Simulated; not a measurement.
SnS2 (started from an entry of an open crystallographic database), relaxed with r2SCAN+rVV10 in a PAW code. The symmetry is P-3m1 (No. 164, trigonal); a = 3.661 Å, c = 5.962 Å in the conventional setting, 23.06 Å³ an atom. Sn has 6 S at 2.57 Å; S has 3 Sn at 2.57 Å.

The axes x, y and z are those of this cell:
```
Sn S
1.0
     3.66076    0.00000    0.00000
    -1.83038    3.17031    0.00000
     0.00000    0.00000    5.96180
Sn S
1 2
Direct
  0.00000 0.00000 0.00000
  0.33333 0.66667 0.24559
  0.66667 0.33333 0.75441
```

Unstrained: The PBE gap is indirect, 1.432 eV (Γ–K (0.23 of the way from Γ) to k = (0, 0.464, 0.323)), below the direct gap of 1.917 eV at k = (0, -1/2, 1/4). r2SCAN gives an indirect gap of 1.750 eV, from Γ–K (0.23 of the way from Γ) to k = (0, 0.464, 0.323); the least direct gap is 2.249 eV at k = (0, -1/2, 1/4). With HSE06 the valence top lies at Γ–K (0.23 of the way from Γ) and the conduction bottom at k = (0, 0.464, 0.323), 2.315 eV higher; the smallest vertical gap, at k = (0, -1/2, 1/4), is 2.766 eV. Meshes: PBE 12×12×4, r2SCAN 12×12×4, HSE06 6×6×4. Strains are changes of length per length. After each strain the atoms were relaxed again with r2SCAN+rVV10 within the symmetry that the strain leaves, so tilts or polar shifts that break it weren't tested; points keep the names that they have in the unstrained zone. No spin polarisation and no zero-point or thermal motion.

Question: Estimate what uniaxial +4.86 % along y, other directions held does to the gap.

Answer: PBE: the gap goes from 1.432 to 1.157 eV (-0.275 eV); the edges go from Γ–K (0.23) → (0, 0.464, 0.323) to Γ → (-0.464, 0.003, 0.279). r2SCAN: the gap goes from 1.750 to 1.448 eV (-0.302 eV); the edges go from Γ–K (0.23) → (0, 0.464, 0.323) to Γ → (-0.464, 0.003, 0.279). HSE06: the gap goes from 2.315 to 2.034 eV (-0.281 eV); the edges go from Γ–K (0.23) → (0, 0.464, 0.323) to Γ → (-0.464, 0.003, 0.279).

Question: Apply biaxial -5.75 % in x and y, z held. How far does the gap move, against the unstrained cell?

Answer: PBE: the gap goes from 1.432 to 1.221 eV (-0.211 eV); the edges go from Γ–K (0.23) → (0, 0.464, 0.323) to (-0.107, 0.107, 0.198) → (0, 0.469, 0.367). r2SCAN: the gap goes from 1.750 to 1.565 eV (-0.185 eV); the edges go from Γ–K (0.23) → (0, 0.464, 0.323) to (-0.107, 0.107, 0.198) → (0, 0.469, 0.367). HSE06: the gap goes from 2.315 to 2.054 eV (-0.261 eV); the edges go from Γ–K (0.23) → (0, 0.464, 0.323) to (-0.107, 0.107, 0.198) → (0, 0.469, 0.367).

No spin-orbit coupling is included; it can move band edges with weight on the heavy atoms by tenths of an eV.

Where an edge lies off the special points, it is a point of the mesh or the k point where a search put PBE's edge or least direct gap, reused for the other functionals, whose own edges may lie a little apart.

Coordinates of k points refer to the reciprocal vectors of the primitive cell of the runs.

The meshes of the hybrids are coarse, so their gaps aren't converged to the digits shown.

Wall-clock times with 3 atoms in the input: PBE single point (3 runs), 0.71 to 2.1 s each; r2SCAN single point (3 runs), 1.7 to 3.9 s each; HSE06 single point (3 runs), 24 to 54 s each. They ran on 4 threads of Arm Neoverse V1 or Intel Xeon 6975P-C (Granite Rapids). Launch command: `dft run input.yaml --threads 4 --pin off --max-ram 5529MiB --backend cpu --events-out ev --progress --plain --runs-dir out`. The times give a sense of scale, and aren't a controlled comparison. The hosts were shared, and the program was a development build.
